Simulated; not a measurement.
## ScAu₂: strain energy, fitted

ScAu₂, I4/mmm, a = 3.511 Å, c = 8.682 Å. The structure is a Materials Project entry; whether it is the stable form wasn't checked. The program: PBEsol, PAW, 420 eV, Γ-centred 10×10×4 mesh on 6 atoms, Gaussian smearing 0.10 eV; no spin polarisation. Series: biaxial strain in the a-b plane, c and atoms relaxed; x is the strain in per cent. y is the free energy over the unstrained cell, V0 = 17.839 Å³/atom.

```
x (%) y (meV/atom)
 -3.0         22.09
 -2.0             ?
 -1.0          2.52
  0.0          0.00
  1.0          2.24
  2.0          9.14
  3.0         20.52
```

Problem. Fit y = c2 x² + c3 x³ to the other rows, turn c2 into a modulus, and predict the missing energy.

Solution. Least squares on the rows shown. y = 2.3653 x² − 0.029685 x³. In eV per unit strain² c2 is 23.65; M is the biaxial modulus (E = M V0 ε²): 23.65 × 160.2 / (17.839) = 212 GPa. At x = -2.0 the fit asked for gives 9.70 meV/atom. The run gave 9.86 meV/atom, so the fit is 0.16 meV/atom too low, within twice the rms miss on the fitted rows (0.08 meV/atom).

Spin–orbit coupling is left out, which can shift energies with elements as heavy as these.

Wall times with 6 atoms in the input, where recorded: PBEsol single point, 19 s; PBEsol cell relaxation (6 runs), 92 s to 1.9 min each. They ran on one thread (processor not recorded). Each time covers all that its run computed. The program was a development build.
